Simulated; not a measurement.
# LiScW₂O₈ — quadrupolar parameters

The cell is a Materials Project structure (computed, not necessarily an observed phase).

Space group C2/c (No. 15); a = 9.6661, b = 11.6083, c = 5.0747 Å, β = 91.30°.

| site | Wyckoff | site symmetry | x | y | z |
| --- | --- | --- | --- | --- | --- |
| Li | 4e | 2 | 0.5000 | 0.8329 | 0.2500 |
| Sc | 4e | 2 | 0.5000 | 0.3318 | 0.2500 |
| W | 8f | 1 | 0.2532 | 0.0862 | 0.2473 |
| O9 | 8f | 1 | 0.3784 | 0.3172 | 0.9033 |
| O13 | 8f | 1 | 0.8593 | 0.9432 | 0.4351 |
| O17 | 8f | 1 | 0.3770 | 0.1899 | 0.3868 |
| O21 | 8f | 1 | 0.6472 | 0.9487 | 0.0646 |

One atom of each set is listed; the run and its k-mesh use a cell of 24 atoms with edges of 7.55, 7.55, 5.07 Å.

Level of theory: DFT, PBE, plane waves and PAW, scalar-relativistic, 420 eV cutoff, Γ-centred 3×3×5 k-points, Fermi–Dirac smearing 0.02 eV.

V_zz is the principal component of the electric field gradient with the largest magnitude, η = (V_xx − V_yy)/V_zz and C_Q = eQV_zz/h.

6Li: I = 1, Q = -0.8080 mb; Sc-45: I = 7/2, Q = -220.0 mb; 17O: I = 5/2, Q = -25.58 mb. Q values from Pyykkö, Mol. Phys. 116, 1328 (2018).

**Question.** Which values are expected at the nuclei?

**Answer.** 

```json
{"site": "Li", "atoms": "2", "first shell": "6 O at 2.19–2.25 Å", "V_zz (10²¹ V/m²)": "-0.030", "η": "0.30", "C_Q (MHz)": "0.001"}
{"site": "Sc", "atoms": "2", "first shell": "6 O at 2.10–2.16 Å", "V_zz (10²¹ V/m²)": "1.72", "η": "0.35", "C_Q (MHz)": "-9.16"}
{"site": "W", "atoms": "4", "first shell": "6 O at 1.83–2.18 Å", "V_zz (10²¹ V/m²)": "12.95", "η": "0.52", "C_Q (MHz)": "–"}
{"site": "O9", "atoms": "4", "first shell": "1 W at 1.85 Å, 1 Sc at 2.10 Å, 1 Li at 2.25 Å", "V_zz (10²¹ V/m²)": "-1.63", "η": "0.82", "C_Q (MHz)": "1.01"}
{"site": "O13", "atoms": "4", "first shell": "2 W at 1.99–2.18 Å, 1 Sc at 2.11 Å; also 1 Sc at 3.33 Å", "V_zz (10²¹ V/m²)": "-3.58", "η": "0.51", "C_Q (MHz)": "2.21"}
{"site": "O17", "atoms": "4", "first shell": "1 W at 1.83 Å, 1 Sc at 2.16 Å, 1 Li at 2.19 Å", "V_zz (10²¹ V/m²)": "-1.34", "η": "0.81", "C_Q (MHz)": "0.826"}
{"site": "O21", "atoms": "4", "first shell": "2 W at 1.91–2.08 Å, 1 Li at 2.19 Å; also 1 Li at 3.30 Å", "V_zz (10²¹ V/m²)": "-2.58", "η": "0.58", "C_Q (MHz)": "1.60"}
```

W has no stable isotope with a ground-state quadrupole moment in the table, so no C_Q is given.

At this cell the PBE pressure is -6 GPa, so with PBE the cell would shrink if it were relaxed. The entry's cell may itself be off. The largest force is 1.2 eV/Å, so the atoms aren't at the calculated equilibrium and relaxing them would move these values. Without spin–orbit coupling the gradients at and beside W can be off by some per cent, at some sites by more.

The run took 61 s of wall time (61 s of CPU time) and 0.85 GiB at its peak, on 1 thread of Arm Neoverse V1 (aarch64; 8 cores open to the job, memory cap 2.5 GiB, no GPU), a shared host with a load of 0.5 a core.
